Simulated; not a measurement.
A run of the program:

Contents of input.yaml:

```yaml
crystal:
  lattice:
    - [1.2389857026, 0.7153287289, 4.0715166638]
    - [-1.2389857026, 0.7153287289, 4.0715166638]
    - [0.0, -1.4306574578, 4.0715166638]
  atoms:
    - { symbol: Cu, position: [0.0, 0.0, 0.0], spin: 2.1 }
    - { symbol: Ni, position: [0.5, 0.5, 0.5], spin: 2.5 }
hamiltonian:
  xc: pbe
  pseudopotentials: { kind: paw }
magnetization:
  spin_polarized: true
kpoints:
  mp_grid: { grid: [12, 12, 12] }
scf:
  occupations: { method: fermi_dirac, width: 0.05 }
output:
  forces: true
  stress: true
  eigenvalues: true
  write_density: true
  write_potential: true
  elf: true
  volumetric_format: npy
```

Potentials or basis: built-in PAW.

Launch:

```sh
$ dft run input.yaml --threads 2 --pin off --max-ram 5120MiB --backend cpu --events-out ev --progress --plain --runs-dir out
```

Hardware: 2 threads of Arm Neoverse V2, on a shared host.

Problem. How long does it take, and how much memory?

Solution. It took 30 s on 2 threads of Arm Neoverse V2, on a shared host, peak memory 0.9 GiB. Counts: scf iterations 18, plane waves 391, k points 189, bands 25.
